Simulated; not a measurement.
**Polymorphs of GaAg2**

Computed with DFT PBE, scalar-relativistic, plane waves, PAW. Settings: cutoff 420 eV, Γ-centred meshes spaced at most about 0.3 Å⁻¹, and about 0.25 Å⁻¹ or finer for metals (2π included), Gaussian smearing. No spin polarisation.

Energies over the elements count from the elements' standard structures at the same level, with no fitted energy shifts.

All energies are static (0 K, no zero-point motion). Only the structures computed here compete, so a lower one can exist. For metals, differences of a few meV/atom aren't resolved.

Invented guesses and database cells were relaxed alike, and ends that match in structure were merged. ΔE counts from the first row. Coordination counts all near atoms (those within 1.25 times the shortest distance at each site; a plus sign parts nearer from farther groups; a slash parts the counts of unlike sites). The ends were matched against large subsets of the Crystallography Open Database and the Materials Project, so a missing match doesn't prove that a structure is unreported.

```tsv
#	reached from	type and space group	atoms	Å³/atom	coordination	ΔE (meV/atom)	gap on mesh (eV)	in databases
1	a Materials Project cell	P-62m (No. 189)	9	17.4	Ga 11, Ag 12/13	0	0.00	Materials Project
2	YGa2 type (P6/mmm)	P6/mmm (No. 191)	3	18.4	Ga 2+12, Ag 5+6	145	0.00	no match
3	CaCl2 type (Pnnm), changed on relaxing	fluorite, Fm-3m (No. 225)	3	19.8	Ga 8, Ag 4+6	151	0.00	no match
4	random cell	beta-cristobalite, Fd-3m (No. 227)	6	66.7	Ga 4, Ag 2	966	0.00	no match
```

The lowest: Space group P-62m (No. 189), hexagonal, a = 7.834 Å, c = 2.938 Å. Around Ga on a site of symmetry -6 lie 3 Ag at 2.73 Å, 6 Ag at 2.91 Å and 2 Ga at 2.94 Å; Ga on a site of symmetry -62m is surrounded by 9 Ag at 2.80–2.84 Å and 2 Ga at 2.94 Å; Ag on its first site has 4 Ga at 2.73–2.80 Å and 8 Ag at 2.94–3.02 Å; around Ag on its second site lie 5 Ga at 2.84–2.91 Å and 8 Ag at 2.94–3.02 Å. Its energy over the elements is −0.05 eV/atom. Whether it is stable depends on the other phases of the system, which aren't compared here. Materials Project cells can be hypothetical, and an observed structure of this formula, if there is one, may be missing.

```yaml
crystal:
  lattice:
    - [7.83437, 0.00000, 0.00000]
    - [-3.91718, 6.78476, 0.00000]
    - [0.00000, 0.00000, 2.93798]
  atoms:
    - { symbol: Ga, position: [0.66667, 0.33333, 0.00000] }
    - { symbol: Ga, position: [0.33333, 0.66667, 0.00000] }
    - { symbol: Ga, position: [0.00000, 0.00000, 0.50000] }
    - { symbol: Ag, position: [0.30472, 0.00000, 0.00000] }
    - { symbol: Ag, position: [0.69528, 0.69528, 0.00000] }
    - { symbol: Ag, position: [0.00000, 0.30472, 0.00000] }
    - { symbol: Ag, position: [0.00000, 0.63807, 0.50000] }
    - { symbol: Ag, position: [0.36193, 0.36193, 0.50000] }
    - { symbol: Ag, position: [0.63807, 0.00000, 0.50000] }
```

The second: Space group P6/mmm (No. 191), hexagonal, a = 4.773 Å, c = 2.796 Å. Ga has 2 Ga at 2.80 Å and 12 Ag at 3.09 Å; Ag has 5 Ag at 2.76–2.80 Å and 6 Ga at 3.09 Å. Counting all near atoms, the first has Ga 11, Ag 12/13 and the second has Ga 2+12, Ag 5+6. Cells relaxed within their symmetry can be saddle points.

Space group P6/mmm (No. 191). a = 4.773 Å, b = 4.773 Å, c = 2.796 Å, α = 90.00°, β = 90.00°, γ = 120.00°
| atom | site | symmetry | x | y | z |
| --- | --- | --- | --- | --- | --- |
| Ga | 1a | 6/mmm | 0.0000 | 0.0000 | 0.0000 |
| Ag | 2d | -6m2 | 0.3333 | 0.6667 | 0.5000 |

Some structure types and database cells were kept out of the candidates from the start, so a known form may be missing.
